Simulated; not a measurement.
## Computed properties of YO2H (P2_1/m)

All numbers come from a PAW code. No magnetic order and no zero-point or thermal motion.

YO2H (P2_1/m) from a database structure, relaxed with r2SCAN. It is monoclinic, P2_1/m (No. 11); a = 4.303 Å, b = 3.638 Å, c = 5.964 Å, β = 109.0° in the conventional setting, 11.04 Å³ an atom. Y has 7 O at 2.27–2.45 Å; H has 1 O at 0.96 Å; O has 4 Y at 2.27–2.30 Å; O has 1 H at 0.96 Å and 3 Y at 2.36–2.45 Å.

```
Y H O
1.0
     4.30318    0.00000    0.00236
     0.00000    3.63821    0.00000
    -1.93999    0.00000    5.63956
Y H O
2 2 4
Direct
  0.33184 0.75000 0.68883
  0.66816 0.25000 0.31117
  0.02004 0.25000 0.92227
  0.97996 0.75000 0.07773
  0.23395 0.25000 0.44922
  0.76605 0.75000 0.55078
  0.24970 0.25000 0.93816
  0.75030 0.75000 0.06184
```

On this one geometry the levels give:
```json
{"level": "PBE", "k mesh": "6×8×4", "gap (eV)": "4.24", "kind": "indirect", "edges": "B → Γ", "least direct gap (eV)": "4.31"}
{"level": "PBE+SOC", "k mesh": "6×8×4", "gap (eV)": "4.24", "kind": "indirect", "edges": "B → Γ", "least direct gap (eV)": "4.31"}
{"level": "r2SCAN", "k mesh": "6×8×4", "gap (eV)": "4.78", "kind": "indirect", "edges": "B → Γ", "least direct gap (eV)": "4.84"}
{"level": "HSE06", "k mesh": "4×4×4", "gap (eV)": "5.78", "kind": "indirect", "edges": "B → Γ", "least direct gap (eV)": "5.84"}
{"level": "PBE0", "k mesh": "4×4×4", "gap (eV)": "6.51", "kind": "indirect", "edges": "B → Γ", "least direct gap (eV)": "6.56"}
```
PBE: smearing of 0.02 eV; the others have fixed occupations.
Wave cutoffs: 420 eV, 500 eV (r2SCAN).

With HSE06 the valence top lies at B and the conduction bottom at Γ, 5.78 eV higher; the smallest vertical gap, at Γ, is 5.84 eV. Spin-orbit coupling changes the PBE gap by -0.001 eV, to 4.24 eV.

r2SCAN covers 35 % of the step from PBE to HSE06, while HSE06 needs about 8 times r2SCAN's rough cost (on a coarser mesh). Spin-orbit coupling moves PBE's least or direct gap by up to 0.001 eV, so it can be left out where a tenth of an eV counts. Among these functionals the gap stays indirect.

r2SCAN (ground state on 6×6×4): The clamped-ion dielectric constant comes out as a tensor with principal values 3.32, 3.55, 3.58. Born charges, averaged over directions: Y +3.60, H +0.40, O -2.36 to -1.64 e.

Only the levels marked +SOC include spin-orbit coupling.

Time and hardware: 8 timed runs behind this (inputs of 8 atoms) needed 6.4 s to 2 min of wall time each (median 31 s), on 4 threads of Intel Xeon Platinum 8375C (Ice Lake). Among them: PBE band structure, 6.4 s; r2SCAN single point, 9.9 s; PBE relaxation, 25 s; r2SCAN relaxation, 37 s; HSE06 single point, 86 s; PBE0 single point, 88 s. Launch command: `dft run input.yaml --threads 4 --pin off --max-ram 5529MiB --backend cpu --events-out ev --progress --plain --runs-dir out`. The times give a sense of scale, and aren't a controlled comparison. The hosts were shared, so the times are rough. The program was a development build.
